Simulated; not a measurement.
# TiRh (Pm-3m): further runs

The runs below take TiRh through relaxation of cell and atoms, with PBEsol.

All numbers are computed with an electronic-structure code; they aren't measurements. Logs are shortened: lines on timing, memory, paths and dates and some standing lists are left out, and cuts for length are marked.

## 1. The crystal as given

Symmetry: Pm-3m, No. 221, cubic system. Conventional cell: a = 3.115 Å, b = 3.115 Å, c = 3.115 Å, α = 90.00°, β = 90.00°, γ = 90.00°. Rh (site symmetry m-3m) has 8 Ti at 2.70 Å as nearest neighbours. Around Ti (site symmetry m-3m) lie 8 Rh at 2.70 Å.

The cell comes from a database or a generator and needn't be the stable form of this composition.

## 2. Relaxation of cell and atoms, PBEsol

File input.yaml:

```yaml
crystal:
  lattice:
    - [3.115202, 0.0, 0.0]
    - [0.0, 3.115202, 0.0]
    - [0.0, 0.0, 3.115202]
  atoms:
    - { symbol: Rh, position: [0.0, 0.0, 0.0] }
    - { symbol: Ti, position: [0.5, 0.5, 0.5] }
hamiltonian:
  xc: pbesol
  pseudopotentials: { kind: paw }
kpoints:
  mp_grid: { grid: [9, 9, 9] }
scf:
  occupations: { method: fermi_dirac, width: 0.05 }
output:
  forces: true
  stress: true
  eigenvalues: true
relax:
  f_tol: 0.01
  max_steps: 40
  cell: { stress_tol: 0.05 }
```

Potentials or basis: built-in PAW.

Command:

```sh
$ dft run input.yaml --threads 2 --pin off --max-ram 5632MiB --backend cpu --events-out ev --progress --plain --runs-dir out
```

The program printed:

```text
Warning: RAYON_NUM_THREADS=2 ignored (pool sized by the plan → 2); use --threads N
Engine: dft, x86_64-unknown-linux-gnu
Pseudopotentials: kind: paw
Pseudopotential: Rh, paw, valence charge 17, recommended cutoff 420 eV (normal), Rh.paw
Pseudopotential: Ti, paw, valence charge 12, recommended cutoff 420 eV (normal), Ti.paw
Functional definition: PBEsol
  exchange = pbesol_x
  correlation = pbesol_c
Crystal: 2 atoms, lattice volume = 30.231 Å³
Basis set: ecut = 420 eV, 619 PW (Γ), exchange–correlation on 48×48×48 points (8 copies of the dense FFT grid, shifted against one another)
Bands: 19, of which v1, the nominal top of the filled ones, is band 15 counted from 1 (14 counted from 0)
Symmetry: 48 space group operations
Space group: Pm-3m (ITA 221), of the structure as read, at distance tolerance 3.1e-5 Å
k-points: 35 of 729
Non-local potential: Rh, projectors of the file, l = 0: 3, l = 1: 2, l = 2: 2, l = 3: 1
Non-local potential: Ti, projectors of the file, l = 0: 3, l = 1: 2, l = 2: 3, l = 3: 1
PAW form: soft (Blöchl's): semilocal exchange-correlation on the pseudo side does not see the compensation charge
PAW frozen core: Rh, regenerated for the run's functional, and the local potential with it (the file was generated under x = pbe(κ = 0.804, μ = 0.2195149727645171), c = pbe(β = 0.06672455060314922))
PAW frozen core: Ti, regenerated for the run's functional, and the local potential with it (the file was generated under x = pbe(κ = 0.804, μ = 0.2195149727645171), c = pbe(β = 0.06672455060314922))
PAW one-centre angular grid: Rh, 590 points (default); XC on 64 Gauss nodes
PAW one-centre angular grid: Ti, 590 points (default); XC on 64 Gauss nodes
Initial density: superposition of atomic densities (neutral atoms: chi_scale 0, normalization atom), corrected by the library's trained network
Initial wavefunctions: pseudopotential atomic-orbital guess
Functional: x = pbesol(κ = 0.804, μ = 0.12345679012345678), c = pbesol(β = 0.046)
SCF iter   1: F=—  HF=-8814.072676 eV  |F-HF|=—  |Δ(HF+E_count)|=         —  Δρ=1.07e-2  dr2=4.19e-2  ethr=1.77e-3  ⟨swp⟩=4.1  Hψ=2607  notcnv=0
preconditioner: auto → none  [metal: Δε(μ)=0.006 eV  Ē_g=4.563 eV  σ=0.050 eV  W_gap=0.03  n_scr=6 (ndim 8)  ℏωp=24.4 eV  f_vac=0.000  D(μ)=3.83/eV (n_scr^D=56)  sad-step TF]
SCF iter   2: F=—  HF=-8814.067770 eV  |F-HF|=—  |Δ(HF+E_count)|=   4.91e-3  Δρ=5.73e-3  dr2=1.43e-2  ethr=1.44e-4  ⟨swp⟩=2.0  Hψ=1073  notcnv=0
SCF iter   3: F=—  HF=-8814.065813 eV  |F-HF|=—  |Δ(HF+E_count)|=   1.96e-3  Δρ=1.07e-3  dr2=5.48e-4  ethr=4.94e-5  ⟨swp⟩=2.6  Hψ=925  notcnv=0
SCF iter   4: F=—  HF=-8814.065777 eV  |F-HF|=—  |Δ(HF+E_count)|=   3.59e-5  Δρ=1.02e-4  dr2=2.50e-6  ethr=1.89e-6  ⟨swp⟩=1.2  Hψ=677  notcnv=0
SCF iter   5: F=—  HF=-8814.065781 eV  |F-HF|=—  |Δ(HF+E_count)|=   4.36e-6  Δρ=7.86e-6  dr2=1.91e-8  ethr=8.62e-9  ⟨swp⟩=2.1  Hψ=930  notcnv=0
SCF iter   6: F=-8814.065781 eV  HF=-8814.065781 eV  |F-HF|=7.28e-12  |Δ(HF+E_count)|=   1.77e-9  Δρ=8.44e-7  dr2=4.71e-11  ethr=6.59e-11  ⟨swp⟩=1.7  Hψ=2020  notcnv=0
SCF 1 converged in 6 iterations: F = -8814.065781 eV  dr2 = 4.71e-11
relax step   1: F+E_penalty+E_count = -8814.06578116 eV  Δ(F+E_penalty+E_count) = +0.000e0 eV  max|allowed force component| = 1.157e-29 eV/Å  Δτ_max = 0.0000 Å  P = -7.980 GPa  Ω = 30.231 Å³  (6 SCF iters, dr2 threshold 1.00e-7 eV, accepted)
Crystal: 2 atoms, lattice volume = 27.863 Å³
Basis set: ecut = 420 eV, 515 PW (Γ), exchange–correlation on 48×48×48 points (8 copies of the dense FFT grid, shifted against one another)
Initial density: handed on by an earlier stage of this run
Initial wavefunctions: those handed on with the density
iter 1 solved again at ethr=1.74e-3 eV; its pass at ethr=3.10e-3 eV (dr2=5.05e-1 eV) is discarded
SCF iter   1: F=—  HF=-8814.116112 eV  |F-HF|=—  |Δ(HF+E_count)|=         —  Δρ=3.35e-2  dr2=5.05e-1  ethr=1.74e-3  ⟨swp⟩=1.0  Hψ=3473  notcnv=0
preconditioner: auto → none  [metal: Δε(μ)=0.019 eV  Ē_g=4.919 eV  σ=0.050 eV  W_gap=0.10  n_scr=6 (ndim 8)  ℏωp=25.4 eV  f_vac=0.000  D(μ)=4.28/eV (n_scr^D=80)]
SCF iter   2: F=—  HF=-8814.077785 eV  |F-HF|=—  |Δ(HF+E_count)|=   3.83e-2  Δρ=1.31e-2  dr2=8.12e-2  ethr=1.74e-3  ⟨swp⟩=1.8  Hψ=700  notcnv=0
SCF iter   3: F=—  HF=-8814.069775 eV  |F-HF|=—  |Δ(HF+E_count)|=   8.01e-3  Δρ=4.24e-3  dr2=8.19e-3  ethr=2.80e-4  ⟨swp⟩=2.0  Hψ=806  notcnv=0
SCF iter   4: F=—  HF=-8814.069002 eV  |F-HF|=—  |Δ(HF+E_count)|=   7.73e-4  Δρ=7.19e-4  dr2=7.57e-5  ethr=2.82e-5  ⟨swp⟩=1.1  Hψ=711  notcnv=0
SCF iter   5: F=—  HF=-8814.069009 eV  |F-HF|=—  |Δ(HF+E_count)|=   7.14e-6  Δρ=1.13e-4  dr2=6.19e-6  ethr=2.61e-7  ⟨swp⟩=1.9  Hψ=833  notcnv=0
[... 19 lines left out ...]
SCF iter   2: F=—  HF=-8814.098525 eV  |F-HF|=—  |Δ(HF+E_count)|=   4.35e-5  Δρ=4.07e-4  dr2=8.32e-5  ethr=2.04e-6  ⟨swp⟩=1.0  Hψ=665  notcnv=0
SCF iter   3: F=—  HF=-8814.098518 eV  |F-HF|=—  |Δ(HF+E_count)|=   6.82e-6  Δρ=1.17e-4  dr2=6.57e-6  ethr=2.87e-7  ⟨swp⟩=1.3  Hψ=677  notcnv=0
iter 4 did not close the SCF: its close was put off for the readings that it lacked (scf_convergence_deferred on its scf_iter line)
SCF iter   4: F=-8814.098518 eV  HF=-8814.098518 eV  |F-HF|=7.19e-9  |Δ(HF+E_count)|=   5.70e-7  Δρ=2.04e-5  dr2=3.18e-8  ethr=2.27e-8  ⟨swp⟩=1.2  Hψ=686  notcnv=0
iter 5 did not close the SCF: its close was put off for the readings that it lacked (scf_convergence_deferred on its scf_iter line)
SCF iter   5: F=-8814.098518 eV  HF=-8814.098518 eV  |F-HF|=1.07e-10  |Δ(HF+E_count)|=  7.31e-10  Δρ=1.10e-6  dr2=1.95e-10  ethr=1.10e-10  ⟨swp⟩=2.3  Hψ=958  notcnv=0
SCF iter   6: F=-8814.098518 eV  HF=-8814.098518 eV  |F-HF|=1.09e-11  |Δ(HF+E_count)|=  7.28e-12  Δρ=1.93e-7  dr2=7.54e-12  ethr=1.00e-12  ⟨swp⟩=1.0  Hψ=1969  notcnv=0
SCF 4 converged in 6 iterations: F = -8814.098518 eV  dr2 = 7.54e-12
relax step   4: F+E_penalty+E_count = -8814.09851788 eV  Δ(F+E_penalty+E_count) = -1.707e-4 eV  max|allowed force component| = 3.977e-30 eV/Å  Δτ_max = 0.0000 Å  P = -0.007 GPa  Ω = 28.981 Å³  energy of the carried Pulay correction = +3.717e-4 eV  (6 SCF iters, dr2 threshold 2.00e-7 eV, accepted)
Initial wavefunctions: pseudopotential atomic-orbital guess (no wavefunctions were taken with the density)
iter 1 solved again at ethr=2.97e-9 eV; its pass at ethr=3.10e-3 eV (dr2=8.62e-7 eV) is discarded
SCF iter   1: F=—  HF=-8814.098140 eV  |F-HF|=—  |Δ(HF+E_count)|=         —  Δρ=7.40e-5  dr2=2.43e-7  ethr=2.97e-9  ⟨swp⟩=3.9  Hψ=4831  notcnv=0
preconditioner: auto → none  [metal: Δε(μ)=0.047 eV  Ē_g=4.818 eV  σ=0.050 eV  W_gap=0.22  n_scr=6 (ndim 8)  ℏωp=24.9 eV  f_vac=0.000  D(μ)=3.74/eV (n_scr^D=56)]
SCF iter   2: F=—  HF=-8814.098148 eV  |F-HF|=—  |Δ(HF+E_count)|=   7.98e-6  Δρ=3.39e-5  dr2=4.59e-8  ethr=8.38e-10  ⟨swp⟩=2.0  Hψ=1136  notcnv=0
SCF iter   3: F=—  HF=-8814.098148 eV  |F-HF|=—  |Δ(HF+E_count)|=   3.15e-8  Δρ=8.10e-6  dr2=3.63e-9  ethr=1.58e-10  ⟨swp⟩=2.5  Hψ=991  notcnv=0
SCF iter   4: F=—  HF=-8814.098148 eV  |F-HF|=—  |Δ(HF+E_count)|=   2.34e-9  Δρ=1.30e-6  dr2=9.31e-11  ethr=1.25e-11  ⟨swp⟩=2.0  Hψ=1175  notcnv=0
iter 5 did not close the SCF: its close was put off for the readings that it lacked (scf_convergence_deferred on its scf_iter line)
SCF iter   5: F=-8814.098148 eV  HF=-8814.098148 eV  |F-HF|=3.64e-12  |Δ(HF+E_count)|=  9.46e-11  Δρ=1.81e-7  dr2=6.28e-12  ethr=1.00e-12  ⟨swp⟩=1.0  Hψ=665  notcnv=0
SCF iter   6: F=-8814.098148 eV  HF=-8814.098148 eV  |F-HF|=1.82e-12  |Δ(HF+E_count)|=    0.00e0  Δρ=1.62e-8  dr2=4.21e-14  ethr=1.00e-12  ⟨swp⟩=3.8  Hψ=2607  notcnv=0
SCF 5 converged in 6 iterations: F = -8814.098148 eV  dr2 = 4.21e-14
relax step   5: F+E_penalty+E_count = -8814.09814811 eV  Δ(F+E_penalty+E_count) = +3.698e-4 eV  max|allowed force component| = 1.348e-30 eV/Å  Δτ_max = 0.0000 Å  P = +0.002 GPa  Ω = 28.981 Å³  stress off target by 1.54e-3 GPa  SCF on the basis re-selected at this cell (its energy is not comparable with the rows above)  (6 SCF iters)
basis re-selected at this cell: Δ(F+E_penalty+E_count) = +3.698e-4 eV, ΔP = +0.008 GPa vs the last step (what re-selecting the basis moved, of the pressure what is left beyond the Pulay correction that the steps carried, after the strain that the cell walked since its last selection, with what the two solves' SCF thresholds leave and, on support functions, any second-order correction that the steps lacked; it is no measure of the basis error at this ecutwfc). This SCF's stress stands 1.54e-3 GPa from its target on what of the cell is left free (relax.cell.stress_tol is 5.00e-2 GPa) and its largest allowed force component is 1.35e-30 eV/Å (relax.f_tol is 1.00e-2 eV/Å): within both
SCF converged after 6 iterations
Free energy (F): -8814.098148 eV
Harris-Foulkes:  -8814.098148 eV  (|F-HF|=1.82e-12)
Internal energy: -8814.069239 eV  (E = F + TS)
E sigma→0 (E₀):  -8814.083694 eV
Entropy (-TS):   -0.028909 eV (-14.454 meV/atom)
Fermi energy:    19.187095 eV
--- Per-component energies (eV) ---
  E_band       = -242.929025
  E_kinetic    = 847.828189
  E_local      = -2419.211391  (includes V_loc(G=0)·N_el)
  E_nonlocal   = 364.991180
  E_hartree    = 903.377108
  E_xc         = -318.734887
  E_vxc        = -401.363377  (∫ρ·V_xc dr)
  E_paw        = -4546.144995  (= ΣΔE_a)
  E_vpaw       = -441.928776  (= ΣTr[D̂ρ^β])
  E_aug_tail   = 0.000939  (compensation charges beyond the density's cutoff)
  E_ewald      = -3646.590967
  E_core_change = 0.415584  (= ΣΔE_core)
  E_smearing   = -0.028909  (= −TS)
  E_closure    = -0.000000  (closes the sum)
  Σ components = -8814.098148   (vs F -8814.098148, Δ=0.00e0)
--- Forces (eV/Å), atoms counted from 1 ---
  atom   1  Rh     0.00000000     0.00000000    -0.00000000
  atom   2  Ti    -0.00000000     0.00000000     0.00000000
  max |Σ_I F_I| component: 3.62e-30 eV/Å
--- Stress (GPa, compression-positive) ---
        0.001543       0.000000      -0.000000
        0.000000       0.001543       0.000000
       -0.000000       0.000000       0.001543
  P = ⅓ Tr σ = 0.0015 GPa (0.015 kbar)
--- Band table (eV; the first three rows and the last of 35) ---
  k-point 0: bands = ["-59.7646", "-38.1098", "-27.6554", "-27.6554", "-27.6554", "-14.3520", "-14.3520", "-14.3520", "11.4333", "13.6903", "13.6903", "16.6934", "16.6934", "16.6934", "19.9650", "19.9650", "21.7423", "21.7423", "21.7423"]
  k-point 1: bands = ["-59.7638", "-38.1078", "-27.6660", "-27.6541", "-27.6541", "-14.3810", "-14.3514", "-14.3514", "11.6822", "13.8005", "13.8597", "16.6523", "16.6523", "16.7598", "19.7672", "20.0356", "21.3602", "21.3602", "21.6357"]
  k-point 2: bands = ["-59.7618", "-38.1026", "-27.6926", "-27.6506", "-27.6506", "-14.4541", "-14.3501", "-14.3501", "12.3779", "14.1127", "14.3129", "16.5549", "16.5549", "16.9408", "19.2368", "20.1884", "20.5853", "20.5853", "21.3537"]
  k-point 34: bands = ["-59.7453", "-38.0467", "-27.7326", "-27.7320", "-27.7320", "-14.5411", "-14.5411", "-14.5387", "14.8598", "14.9775", "14.9775", "17.0487", "17.0487", "17.1559", "18.5720", "18.5720", "21.6010", "21.6010", "26.6638"]
--- Relaxed structure (4 steps of the walk, 4 accepted, 1 SCFs on fresh bases) ---
  F+E_penalty+E_count = -8814.09814811 eV   max|allowed force component| = 1.348e-30 eV/Å   (the final SCF, on the basis selected at the relaxed cell)
  cell:  # Å, volume = 28.9811 Å³
    - [3.071649673951466, 8.425943506694157e-34, -3.6111186457260677e-34]
    - [1.7413616580501256e-33, 3.071649673951466, 0.0]
    - [-7.462978534500539e-34, 0.0, 3.071649673951466]
  atoms:
    - { symbol: Rh, position: [1.8031882591014765e-35, 3.863974840931003e-36, 1.2879916136442046e-36] }
    - { symbol: Ti, position: [0.5, 0.5, 0.5] }
```

Run time: 2.1 s. Hardware: 2 threads of Intel Xeon 6975P-C (Granite Rapids), shared host; peak memory 0.35 GiB.

What came out:

```yaml
Free_energy: -8814.0981 eV
Relaxed_volume: 14.49 Å³/atom
Relaxed_cell: a = 3.072 Å, b = 3.072 Å, c = 3.072 Å, α = 90.00°, β = 90.00°, γ = 90.00°
Space_group_after_relaxing_to_0.05_Å: Pm-3m (No. 221)
Energy_gained_by_relaxing: 16.2 meV/atom
Ionic_steps: 5
Pressure_after_relaxing: 0.0 GPa
Band_gap_on_the_k_mesh: none (metal or under the smearing width)
```

Step by step:
```csv
step,energy change (eV),largest force (eV/Å),volume (Å³)
1,0.0000,0.0000,30.23
2,-0.0032,0.0000,27.86
3,-0.0326,0.0000,29.06
4,-0.0327,0.0000,28.98
5,-0.0324,0.0000,28.98
```

Final structure:
```cif
data_structure
_symmetry_space_group_name_H-M 'P 1'
_symmetry_Int_Tables_number 1
_cell_length_a 3.0716
_cell_length_b 3.0716
_cell_length_c 3.0716
_cell_angle_alpha 90.000
_cell_angle_beta 90.000
_cell_angle_gamma 90.000
_cell_volume 28.98
loop_
_atom_site_label
_atom_site_type_symbol
_atom_site_fract_x
_atom_site_fract_y
_atom_site_fract_z
_atom_site_occupancy
Rh1 Rh 0.00000 0.00000 0.00000 1
Ti1 Ti 0.50000 0.50000 0.50000 1
```

Caveat: the plane-wave basis is chosen anew once the cell has moved, so the energies of steps on either side of that aren't comparable; the PAW data sets come from PBE, with cores solved anew for the run's functional, which leaves a small shift of forces and pressure.

## 3. Relaxation of cell and atoms, PBEsol, target pressure 2 GPa, at which the enthalpy is minimised

input.yaml, as its differences from that of step 2:

```diff
@@ -22,2 +22,2 @@
   max_steps: 40
-  cell: { stress_tol: 0.05 }
+  cell: { stress_tol: 0.05, p_target: 2.0 }
```

Potentials or basis: built-in PAW.

Command:

```sh
$ dft run input.yaml --threads 2 --pin off --max-ram 5632MiB --backend cpu --events-out ev --progress --plain --runs-dir out
```

Run time: 2.5 s. Hardware: 2 threads of Intel Xeon 6975P-C (Granite Rapids), shared host; peak memory 0.35 GiB.

Results (log left out):

```yaml
Free_energy: -8814.0964 eV
Relaxed_volume: 14.35 Å³/atom
Relaxed_cell: a = 3.062 Å, b = 3.062 Å, c = 3.062 Å, α = 90.00°, β = 90.00°, γ = 90.00°
Space_group_after_relaxing_to_0.05_Å: Pm-3m (No. 221)
Energy_change_on_relaxing_the_enthalpy_is_what_falls: -15.3 meV/atom
Ionic_steps: 5
Pressure_after_relaxing: 2.0 GPa
Band_gap_on_the_k_mesh: none (metal or under the smearing width)
```

Step by step:
```tsv
step	energy change (eV)	largest force (eV/Å)	volume (Å³)
1	0.0000	0.0000	30.23
2	-0.0323	0.0000	28.83
3	-0.0310	0.0000	28.70
4	-0.0311	0.0000	28.71
5	-0.0306	0.0000	28.71
```

Final structure:
```
CELL_PARAMETERS angstrom
3.06195 0.00000 0.00000
0.00000 3.06195 0.00000
0.00000 0.00000 3.06195
ATOMIC_POSITIONS crystal
Rh 0.00000 0.00000 0.00000
Ti 0.50000 0.50000 0.50000
```

Levels at points of the mesh, in eV from the Fermi level:
```
           k point  band 10  band 11  band 12  band 13  band 14  band 15  band 16  band 17  band 18  band 19
(0.00, 0.00, 0.00)    -5.57    -5.57    -2.53    -2.53    -2.53     0.78     0.78     2.59     2.59     2.59
```

Caveat: the plane-wave basis is chosen anew once the cell has moved, so the energies of steps on either side of that aren't comparable; the PAW data sets come from PBE, with cores solved anew for the run's functional, which leaves a small shift of forces and pressure.

(Part 1 of 2 ends here.)
